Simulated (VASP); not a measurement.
Crystal: GdZn.

```
Gd Zn
1.0
     3.61800    0.00000    0.00000
     0.00000    3.61800    0.00000
     0.00000    0.00000    3.61800
Gd Zn
1 1
Direct
  0.00000 0.00000 0.00000
  0.50000 0.50000 0.50000
```

```yaml
Program: VASP 6.6.1
Task: single point
Functional: PBE
Potentials_or_basis: VASP PAW PBE potentials, release 64 (Gd, Zn)
Cutoff: 520 eV
k_mesh: 7 × 7 × 7
Occupations: fermi-dirac, width 0.05 eV
Spin: collinear spin, ferromagnetic start
Starting_moments: "[7.0, 0.0] μB"
```

On this cell: pressure -0.5 GPa; largest force zero by symmetry; net moment 7.44 μB per cell; site moments Gd +6.92; Zn +0.00 μB; band gap on the k mesh none (metal or under the smearing width).

The same run follows on a disturbed copy (atoms moved at random, drawn with an rms of 0.05 Å):

```xyz
2
Lattice="3.6180 0.0000 0.0000 0.0000 3.6180 0.0000 0.0000 0.0000 3.6180" Properties=species:S:1:pos:R:3 pbc="T T T"
Gd    0.0242    0.0039    0.0441
Zn    1.8410    1.7931    1.7925
```

What does the disturbed cell give?

The energy (extrapolated to zero smearing) moves by +2.7 meV/atom; pressure -0.5 GPa; largest force 0.171 eV/Å; net moment 7.44 μB per cell; site moments Gd +6.92; Zn +0.00 μB; band gap on the k mesh none (metal or under the smearing width).

Forces on the atoms (eV/Å):
```
Gd   0.021 -0.053 -0.161
Zn  -0.021  0.053  0.161
```

Caveats: spin-orbit coupling is left out, which moves the levels of the heavy elements; without U or exact exchange the f levels are misplaced, which can close gaps and shift moments and volumes.

Run times: of two timed runs behind this (PBE single point; inputs of 2 atoms), the shorter needed 82 s of wall time and the longer 7.9 min, on one MPI rank of Intel Xeon Platinum 8559C (Emerald Rapids). Launch command: `mpirun -np 1 vasp_std > vasp.out`. The hosts were shared with other jobs.
